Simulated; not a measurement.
## How far is PAW off for SrBi3?

```
Sr Bi
1.0
     5.05222    0.00000    0.00000
     0.00000    5.05222    0.00000
     0.00000    0.00000    5.05222
Sr Bi
1 3
Direct
  0.00000 0.00000 0.00000
  0.50000 0.50000 0.00000
  0.50000 0.00000 0.50000
  0.00000 0.50000 0.50000
```

Atoms are numbered in the order listed.

The cell is the one relaxed in the Materials Project (mp-23159), not relaxed further here; entries there can be hypothetical.

Spin–orbit coupling is left out, though it moves levels of the heavy atoms by tenths of an eV or more.

Methods: DFT, r2SCAN, PAW with the program's default frozen-core files, scalar-relativistic; DFT, r2SCAN, all-electron LAPW, scalar-relativistic.

For PAW: a Γ-centred 8×8×8 k mesh, Fermi–Dirac smearing of 0.05 eV, cutoff 500 eV, no spin polarisation; the PAW files were made with PBE, and the program remakes their frozen cores for this functional. LAPW targets a basis error of 1 meV/atom. The runs share mesh, smearing and spin set-up. Plane-wave (PAW) pressures include the program's estimate of the Pulay term.

Stress and pressure are positive in compression.

Levels count from the Fermi level.

PAW results:

```
                      quantity     PAW
                pressure (GPa)    0.07
highest filled level at X (eV)  -0.419
  lowest empty level at X (eV)   1.882
highest filled level at R (eV)  -3.847
  lowest empty level at R (eV)   1.904
highest filled level at M (eV)  -0.944
  lowest empty level at M (eV)   2.521
```

Problem. What does full-potential LAPW give for the same quantities?

Solution. 
```tsv
quantity	LAPW
pressure (GPa)	0.07
highest filled level at X (eV)	-0.416
lowest empty level at X (eV)	1.884
highest filled level at R (eV)	-3.847
lowest empty level at R (eV)	1.908
highest filled level at M (eV)	-0.940
lowest empty level at M (eV)	2.519
```

Run times: of two timed runs behind this (inputs of 4 atoms), the shorter needed 51 s of wall time and the longer 2.1 min, on one thread (processor not recorded). The program was a development build.
